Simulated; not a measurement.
SrCl2:

```
CELL_PARAMETERS angstrom
0.00000 3.48835 3.48835
3.48835 0.00000 3.48835
3.48835 3.48835 0.00000
ATOMIC_POSITIONS crystal
Sr 0.00000 0.00000 0.00000
Cl 0.75000 0.75000 0.75000
Cl 0.25000 0.25000 0.25000
```

Base run:

| Item | Value |
| --- | --- |
| Program | unnamed code |
| Functional | LDA |
| Potentials or basis | all-electron LAPW, scalar-relativistic |
| Cutoff | 143 eV (chosen from the basis error) |
| Basis error allowed | 0.002 eV/atom |
| k mesh | 7 × 7 × 7 |
| Occupations | fermi-dirac, width 0.05 eV |
| Spin | no spin polarisation |

Its results: band gap on the k mesh 4.92 eV, indirect (least direct gap 5.23 eV); pressure -2.8 GPa.

Q: The run is repeated on the same cell with these changes: functional from LDA to r2SCAN. What comes out?

A: Band gap on the k mesh 6.00 eV, indirect (least direct gap 6.20 eV); pressure 0.3 GPa.

r2SCAN gives the wider gap, since meta-GGAs in the generalised Kohn-Sham scheme recover part of the derivative discontinuity.

A k mesh can miss the band edges.

Wall-clock times with 3 atoms in the input: LDA band structure, 4.8 s; r2SCAN band structure, 5.9 s. They ran on 2 threads of Arm Neoverse V2. Each time covers all that its run computed. The hosts were shared, so the times are rough. The program was a development build.
